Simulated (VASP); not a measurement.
The system is BPO4.

```xyz
6
Lattice="-2.1660 2.1660 3.3200 2.1660 -2.1660 3.3200 2.1660 2.1660 -3.3200" Properties=species:S:1:pos:R:3 pbc="T T T"
P     0.0000    0.0000    0.0000
O     3.2057    0.5978   -0.8698
O     1.5682    1.0397    4.1898
O    -1.0397    1.5682    2.4502
O     0.5978    1.1263    0.8698
B     0.0000    2.1660    1.6600
```

| Quantity | Value |
| --- | --- |
| Program | VASP 6.6.1 |
| Task | relaxation of cell and atoms |
| Functional | PBE |
| Dispersion | MBD |
| Potentials or basis | VASP PAW PBE potentials, release 64 (P, O, B) |
| Cutoff | 600 eV |
| k mesh | 9 × 9 × 9 |
| Occupations | fermi-dirac, width 0.05 eV |
| Spin | no spin polarisation |

At the start: pressure 4.4 GPa; volume 10.38 Å³/atom.

**Question.** How do energy, volume and symmetry change on relaxing?

**Answer.** Over 14 steps the energy falls by 14.0 meV/atom and the volume is 10.65 Å³/atom (+2.6 %); space group I-4 (No. 82, to 0.05 Å).

Step by step:
| step | energy change (eV) | largest force (eV/Å) | pressure (GPa) | volume (Å³) |
| --- | --- | --- | --- | --- |
| 1 | 0.0000 | 1.4012 | 4.42 | 62.30 |
| 2 | 0.1948 | 2.9327 | -0.54 | 64.92 |
| 3 | -0.0738 | 0.2894 | 2.01 | 63.16 |
| 4 | -0.0738 | 0.2704 | 2.05 | 63.15 |
| 5 | -0.0755 | 0.3307 | -2.79 | 64.37 |
| 6 | -0.0813 | 0.1570 | -0.70 | 63.82 |
| 7 | -0.0813 | 0.1437 | -0.34 | 63.73 |
| 8 | -0.0836 | 0.0729 | -0.16 | 63.74 |
| 9 | -0.0842 | 0.0331 | 0.02 | 63.75 |
| 10 | -0.0841 | 0.0467 | 0.08 | 63.77 |
| 11 | -0.0842 | 0.0309 | 0.06 | 63.76 |
| 12 | -0.0841 | 0.0206 | 0.13 | 63.79 |
| 13 | -0.0839 | 0.0119 | 0.31 | 63.86 |
| 14 | -0.0840 | 0.0087 | 0.24 | 63.90 |

Final structure:
```yaml
crystal:
  lattice:
    - [-2.18487, 2.18487, 3.34671]
    - [2.18487, -2.18487, 3.34671]
    - [2.18487, 2.18487, -3.34671]
  atoms:
    - { symbol: P, position: [0.00000, 0.00000, 0.00000] }
    - { symbol: O, position: [0.01067, 0.61402, 0.87862] }
    - { symbol: O, position: [0.86796, 0.98933, 0.60336] }
    - { symbol: O, position: [0.73540, 0.13204, 0.12138] }
    - { symbol: O, position: [0.38598, 0.26460, 0.39664] }
    - { symbol: B, position: [0.75000, 0.25000, 0.50000] }
```

Time and hardware: the VASP run behind this (6 atoms in its input) took 18 min of wall time on one MPI rank of Intel Xeon 6975P-C (Granite Rapids). The command was `mpirun -np 1 vasp_std > vasp.out`. The host was shared, so the time is rough.
